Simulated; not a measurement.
# SnS2: stiffness from a series of strains

```xyz
3
Lattice="3.5983 0.0000 0.0000 -1.7992 3.1162 0.0000 0.0000 0.0000 5.4940" Properties=species:S:1:pos:R:3 pbc="T T T"
Sn    0.0000    0.0000    0.0000
S     1.7992    1.0387    1.4499
S     0.0000    2.0775    4.0441
```

Atoms are numbered in the order listed.

The structure is an experimental refinement, used without relaxation.

No spin–orbit coupling, which matters for the heavy atoms here.

These are results of an electronic-structure code, DFT, LDA, all-electron LAPW, scalar-relativistic, not measurements.

Sampling and basis: a Γ-centred 8×8×5 k mesh, Fermi–Dirac smearing of 0.01 eV, basis error target 1 meV/atom, no spin polarisation.

The strain is applied along the Cartesian axes of the cell as listed (γ is the engineering shear, twice εxy = εyz = εzx). Fractional coordinates are held (clamped ions).

σ is the change of stress from the unstrained cell, whose pressure is 3.49 GPa (positive in compression); in σ tension is positive, so slopes are stress–strain coefficients at that pressure.

Only quantities that a quadratic follows smoothly over the whole series are listed; rougher ones are left out.

| γ | σxy (GPa) | σyz (GPa) |
| --- | --- | --- |
| -0.0200 | -1.33 | -1.12 |
| 0.0000 | 0.00 | 0.00 |
| 0.0100 | 0.64 | 0.54 |
| 0.0200 | 1.27 | 1.08 |

Question: Fit the series and read off the stiffness at zero strain.

Answer: Least-squares fits y = p0 + p1 x + p2 x² to the rows give σxy (GPa): p1 = 65, p2 = -73; σyz (GPa): p1 = 55, p2 = -45.

Question: One run, at γ = -0.0100, is withheld. Predict its row.

Answer: The fits give -0.66, -0.56; the run gave -0.66, -0.55.

Cost: 5 timed runs behind this (inputs of 3 atoms) took 14 to 73 s of wall time each (median 72 s), on one thread of Arm Neoverse V1 or Intel Xeon 6975P-C (Granite Rapids). Launch command: `dft run input.yaml --threads 1 --pin off --max-ram 4096MiB --backend cpu --events-out ev --progress --plain --runs-dir out`. The hosts were shared, and the program was a development build.
